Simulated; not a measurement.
## Electric field gradients in PdCl2

The cell is a Materials Project structure (computed, not necessarily an observed phase), taken as it stands.

```yaml
crystal:
  lattice:
    - [6.57189, 3.79428, 2.97024]
    - [-6.57189, 3.79428, 2.97024]
    - [0.00000, -7.58857, 2.97024]
  atoms:
    - { symbol: Pd, position: [0.67994, 0.94684, 0.91344] }
    - { symbol: Pd, position: [0.94684, 0.91344, 0.67994] }
    - { symbol: Pd, position: [0.91344, 0.67994, 0.94684] }
    - { symbol: Pd, position: [0.32006, 0.05316, 0.08656] }
    - { symbol: Pd, position: [0.05316, 0.08656, 0.32006] }
    - { symbol: Pd, position: [0.08656, 0.32006, 0.05316] }
    - { symbol: Cl, position: [0.73627, 0.03403, 0.23149] }
    - { symbol: Cl, position: [0.03403, 0.23149, 0.73627] }
    - { symbol: Cl, position: [0.23149, 0.73627, 0.03403] }
    - { symbol: Cl, position: [0.26373, 0.96597, 0.76851] }
    - { symbol: Cl, position: [0.96597, 0.76851, 0.26373] }
    - { symbol: Cl, position: [0.76851, 0.26373, 0.96597] }
    - { symbol: Cl, position: [0.13660, 0.40126, 0.36823] }
    - { symbol: Cl, position: [0.36823, 0.13660, 0.40126] }
    - { symbol: Cl, position: [0.40126, 0.36823, 0.13660] }
    - { symbol: Cl, position: [0.86340, 0.59874, 0.63177] }
    - { symbol: Cl, position: [0.63177, 0.86340, 0.59874] }
    - { symbol: Cl, position: [0.59874, 0.63177, 0.86340] }
```

Atom numbers follow the list; atoms alike are taken as one site, whose name carries the number of the first.

Method: Kohn–Sham DFT, PBE, plane waves and PAW, scalar-relativistic, 420 eV cutoff, Γ-centred 4×4×4 k-points, Fermi–Dirac smearing 0.02 eV.

C_Q = eQV_zz/h, which is 24.18 MHz for Q = 1 b and V_zz = 10²¹ V/m²; η = (V_xx − V_yy)/V_zz. Directions are in the Cartesian axes of the cell vectors above, for the atom listed; none is given where the gradient is under 0.02 or η is above 0.95.

Task: What field gradients does the calculation give at each kind of site?

Result: 

```
site  first atom                                          first shell  V_zz (10²¹ V/m²)     η  direction of V_zz (x, y, z)
  Pd           1             4 Cl at 2.32–2.33 Å; also 1 Cl at 3.31 Å            -14.32  0.01               0.75 0.33 0.58
 Cl7           7  2 Pd at 2.32–2.33 Å, angle 92°; also 1 Pd at 3.31 Å             -23.7  0.13             0.65 -0.49 -0.58
Cl13          13                            2 Pd at 2.32 Å, angle 91°             -24.4  0.10               0.75 0.32 0.58
```

At Cl7 and Cl13 V_zz stands upright on the plane of its two bonds (within 1°) in each case.

Without spin–orbit coupling (the program notes it for Pd) the gradients can shift by some per cent, and by up to a factor of two, as the program warns. With these PAW files V_zz is typically within 2 to 3 % of all-electron values, but misses above 10 % occur on Pd.

The run behind this (18 atoms in its input) took 51 s on one thread of Arm Neoverse V2. Launch command: `dft run input.yaml --threads 1 --pin off --max-ram 2560MiB --backend cpu --events-out ev --progress --plain --runs-dir out`. The host was shared, so the time is rough. The program was a development build.
